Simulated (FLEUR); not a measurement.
Here is a FLEUR MaX-R8.1 (later development tree) calculation.

Contents of inp.xml:

```xml
<?xml version="1.0" encoding="UTF-8" standalone="no"?>
<fleurInput fleurInputVersion="0.39">
   <comment>
      CsH                                                                                                 
   </comment>
   <calculationSetup>
      <cutoffs Kmax="4.1" Gmax="12.7" GmaxXC="12.7" numbands="0"/>
      <scfLoop itmax="60" minDistance="0.00001" maxIterBroyd="15" imix="Anderson" alpha="0.05" precondParam="0.0" spinf="2.0" sdNocoIR="T"/>
      <coreElectrons ctail="T" frcor="F" kcrel="0" coretail_lmax="0"/>
      <xcFunctional name="PBEs" relativisticCorrections="F"/>
      <magnetism jspins="1"/>
      <soc l_soc="F" theta="0.0" phi="0.0" spav="F"/>
      <expertModes spex="0" secvar="F"/>
      <geometryOptimization l_f="T" forcealpha="1.0" forcemix="BFGS" epsdisp="0.0005" epsforce="0.0002"/>
      <ldaU l_linMix="F" mixParam="0.05" spinf="1.0"/>
   </calculationSetup>
   <cell>
      <bzIntegration valenceElectrons="20.0" mode="hist" fermiSmearingEnergy="0.00183747">
         <kPointListSelection listName="default-1"/>
         <!-- k-points included here -->
         <xi:include xmlns:xi="http://www.w3.org/2001/XInclude" href="kpts.xml"> </xi:include>
      </bzIntegration>
      <!-- symmetry operations included here -->
      <xi:include xmlns:xi="http://www.w3.org/2001/XInclude" href="sym.xml"> </xi:include>
      <bulkLattice scale="1.0">
         <bravaisMatrix>
            <row-1>    0.0000000000000000     6.0244468852248003     6.0244468852248003</row-1>
            <row-2>    6.0244468852248003     0.0000000000000000     6.0244468852248003</row-2>
            <row-3>    6.0244468852248003     6.0244468852248003     0.0000000000000000</row-3>
         </bravaisMatrix>
      </bulkLattice>
   </cell>
   <atomSpecies>
      <species name="Cesium (Cs)" element="Cs" atomicNumber="55">
         <mtSphere radius="2.66" gridPoints="879" logIncrement="0.015"/>
         <atomicCutoffs lmax="10" lnonsphr="10"/>
         <electronConfig flipSpins="F">
            <coreConfig>(1s1/2) (2s1/2) (2p1/2) (2p3/2) (3s1/2) (3p1/2) (3p3/2) (4s1/2) (3d3/2) (3d5/2) (4p1/2) (4p3/2)</coreConfig>
            <valenceConfig>(5s1/2) (4d3/2) (4d5/2) (5p1/2) (5p3/2) (6s1/2)</valenceConfig>
            <stateOccupation state="(6s1/2)" spinUp="0.500000" spinDown="0.500000"/>
         </electronConfig>
         <energyParameters s="6" p="5" d="4" f="4"/>
         <lo type="SCLO" l="0" n="5" eDeriv="0"/>
         <lo type="HELO" l="1" n="6" eDeriv="0"/>
         <lo type="HELO" l="1" n="6" eDeriv="1"/>
         <lo type="HELO" l="2" n="5" eDeriv="0"/>
         <lo type="HELO" l="2" n="5" eDeriv="1"/>
         <lo type="SCLO" l="3" n="4" eDeriv="2"/>
      </species>
      <species name="Hydrogen (H)" element="H" atomicNumber="1">
         <mtSphere radius="2.08" gridPoints="879" logIncrement="0.01"/>
         <atomicCutoffs lmax="10" lnonsphr="10"/>
         <electronConfig flipSpins="F">
            <coreConfig></coreConfig>
            <valenceConfig>(1s1/2)</valenceConfig>
            <stateOccupation state="(1s1/2)" spinUp="0.500000" spinDown="0.500000"/>
         </electronConfig>
         <energyParameters s="1" p="2" d="3" f="4"/>
         <lo type="SCLO" l="0" n="1" eDeriv="2"/>
         <lo type="SCLO" l="1" n="2" eDeriv="2"/>
      </species>
   </atomSpecies>
   <atomGroups>
      <atomGroup species="Cesium (Cs)">
         <relPos label="                   1">.0020850000 .0096250000 .0022070000</relPos>
         <force calculate="T" relaxXYZ="TTT"/>
      </atomGroup>
      <atomGroup species="Hydrogen (H)">
         <relPos label="                   2">-.4975960000 .4924430000 -.4929900000</relPos>
         <force calculate="T" relaxXYZ="TTT"/>
      </atomGroup>
   </atomGroups>
   <output dos="F" band="F" slice="F">
      <checks vchk="F" cdinf="F"/>
      <bandDOS minEnergy="-.5*Htr" maxEnergy="0.5*Htr" sigma="0.015" storeEVData="T"/>
      <vacuumDOS vacdos="F" integ="F" star="F" nstars="0" locx1="0.0" locy1="0.0" locx2="0.0" locy2="0.0" nstm="0" tworkf="0.0"/>
      <unfoldingBand unfoldBand="F" supercellX="1" supercellY="1" supercellZ="1"/>
      <plotting iplot="0" polar="F">
         <plot TwoD="T" vec1="  1.0  0.0  0.0" vec2="  0.0  1.0  0.0" vec3="  0.0  0.0  1.0" zero="  0.0  0.0  0.0" file="plot"/>
      </plotting>
      <chargeDensitySlicing numkpt="0" minEigenval="0.0" maxEigenval="0.0" nnne="0" pallst="F"/>
      <specialOutput eonly="F"/>
      <moessbauerParams electricFieldGradient="T" isomerShift="T" coreHyperfine="T" valenceHyperfine="T"/>
      <magneticCircularDichroism mcd="F" energyLo="-10.0" energyUp="0.0"/>
   </output>
  <!-- We include the file relax.xml here to enable relaxations (see documentation) -->
  <xi:include xmlns:xi="http://www.w3.org/2001/XInclude" href="relax.xml"> <xi:fallback/> </xi:include>
</fleurInput>
```

File crystal.txt:

```
CsH
&input cartesian=F /
0.0000000000  3.1880000000  3.1880000000
3.1880000000  0.0000000000  3.1880000000
3.1880000000  3.1880000000  0.0000000000
1.8897261246
1.0 1.0 1.0

2
55 0.0020850000  0.0096250000  0.0022070000
1 0.5024040000  0.4924430000  0.5070100000

&kpt div1=7 div2=7 div3=7 gamma=T /
```

Potentials or basis: all-electron, FLAPW.

Launch:

```sh
$ inpgen -f crystal.txt -profile fastHighL
$ # inp.xml edited to the form shown
$ fleur_MPI
```

(1) Predict the band gap on the k mesh.

(2) Predict the largest force.

## Answers

(1) 2.41 eV, direct.

(2) 0.032 eV/Å.

Caveat: spin-orbit coupling is left out, which moves the levels of the heavy elements; an odd mesh through Γ misses points on the zone boundary, where band edges often lie.

The PBEsol single point behind this (2 atoms in its input) took 19 min (wall time) on one thread of Arm Neoverse V1. Command: `inpgen -f crystal.txt -profile fastHighL; fleur_MPI`. The host was shared with other jobs.
